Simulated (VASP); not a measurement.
SiC (Moissanite 3C): relaxation of cell and atoms with revPBE+D3(BJ)

The system is SiC (Moissanite 3C).

```
Si C
1.0
     0.00000    2.17900    2.17900
     2.17900    0.00000    2.17900
     2.17900    2.17900    0.00000
Si C
1 1
Direct
  0.00000 0.00000 0.00000
  0.75000 0.75000 0.75000
```

| Property | Result |
| --- | --- |
| Program | VASP 6.6.1 |
| Task | relaxation of cell and atoms |
| Functional | revPBE |
| Dispersion | D3(BJ) |
| Potentials or basis | VASP PAW PBE potentials, release 64 (Si, C) |
| Cutoff | 600 eV |
| k mesh | 10 × 10 × 10 |
| Occupations | fermi-dirac, width 0.05 eV |
| Spin | no spin polarisation |
| Further INCAR settings | ALGO = Normal; EDIFF = 1e-07; IBRION = 2; EDIFFG = -0.005; NSW = 40; ISIF = 3 |

* Relaxed volume: 10.15 Å³/atom
* Relaxed cell: a = 3.062 Å, b = 3.062 Å, c = 3.062 Å, α = 60.00°, β = 60.00°, γ = 60.00°
* Space group after relaxing (to 0.05 Å): F-43m (No. 216)
* Energy gained by relaxing: 2.7 meV/atom
* Ionic steps: 3
* Pressure after relaxing: 0.0 GPa
* Band gap on the k mesh: 1.34 eV, indirect (least direct gap 4.56 eV)
* Dispersion energy per atom: -0.612 eV

Step by step:
| step | energy change (eV) | largest force (eV/Å) | pressure (GPa) | volume (Å³) |
| --- | --- | --- | --- | --- |
| 1 | 0.0000 | 0.0000 | -4.25 | 20.69 |
| 2 | 0.0005 | 0.0000 | 4.77 | 19.88 |
| 3 | -0.0054 | 0.0000 | 0.00 | 20.29 |

Final structure:
```yaml
crystal:
  lattice:
    - [0.00000, 2.16482, 2.16482]
    - [2.16482, 0.00000, 2.16482]
    - [2.16482, 2.16482, 0.00000]
  atoms:
    - { symbol: Si, position: [0.00000, 0.00000, 0.00000] }
    - { symbol: C, position: [0.75000, 0.75000, 0.75000] }
```

Levels at points of the mesh, in eV from the valence-band top:
| k point | band 1 | band 2 | band 3 | band 4 | band 5 | band 6 | band 7 | band 8 |
| --- | --- | --- | --- | --- | --- | --- | --- | --- |
| (0.00, 0.00, 0.00) | -15.57 | 0.00 | 0.00 | 0.00 | 6.47 | 7.48 | 7.48 | 7.48 |
| (0.50, 0.00, 0.00) | -11.95 | -8.63 | -1.05 | -1.05 | 5.64 | 7.32 | 7.32 | 10.20 |
| (0.50, 0.50, 0.00) | -10.49 | -7.84 | -3.22 | -3.22 | 1.34 | 4.44 | 14.32 | 14.32 |

Run time: 38 s on 1 thread of Intel(R) Xeon(R) Platinum 8259CL CPU @ 2.50GHz (Skylake/Cascade Lake), with other jobs on the host, peak memory 0.17 GiB.

Caveat: the PAW data sets were made with another functional, which shifts forces and pressure a little. revPBE gaps usually lie below the measured ones, often by a third to a half.
